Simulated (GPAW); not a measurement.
InP:

```
CELL_PARAMETERS angstrom
0.00000 2.93050 2.93050
2.93050 0.00000 2.93050
2.93050 2.93050 0.00000
ATOMIC_POSITIONS crystal
In 0.00000 0.00000 0.00000
P 0.75000 0.75000 0.75000
```

```yaml
Program: GPAW 26.7.0
Task: relaxation of cell and atoms
Functional: PBE
Potentials_or_basis: GPAW PAW data sets (gpaw-data 1.2.1)
Cutoff: 600 eV
Basis: pw
k_mesh: 8 × 8 × 8
Occupations: fermi-dirac, width 0.05 eV
Spin: no spin polarisation
```

At the start: pressure 3.0 GPa; volume 25.17 Å³/atom.

Q: Where does the relaxation end?

A: Over 3 steps the energy falls by 10.9 meV/atom and the volume is 26.28 Å³/atom (+4.4 %); space group F-43m (No. 216, to 0.05 Å).

The path:
| step | energy change (eV) | largest force (eV/Å) | pressure (GPa) | volume (Å³) |
| --- | --- | --- | --- | --- |
| 1 | 0.0000 | 0.0000 | 3.04 | 50.33 |
| 2 | -0.0088 | 0.0000 | 2.30 | 50.85 |
| 3 | -0.0218 | 0.0000 | 0.12 | 52.56 |

Final structure:
```
In P
1.0
     0.00000    2.97310    2.97310
     2.97310    0.00000    2.97310
     2.97310    2.97310    0.00000
In P
1 1
Direct
  0.00000 0.00000 0.00000
  0.75000 0.75000 0.75000
```

Caveat: the real-space grid changes only in steps as the cell moves.

Timing: the PBE cell relaxation behind this (2 atoms in its input) took 49 s (wall time) on one thread of Arm Neoverse V1. The host was shared, so the time is rough.
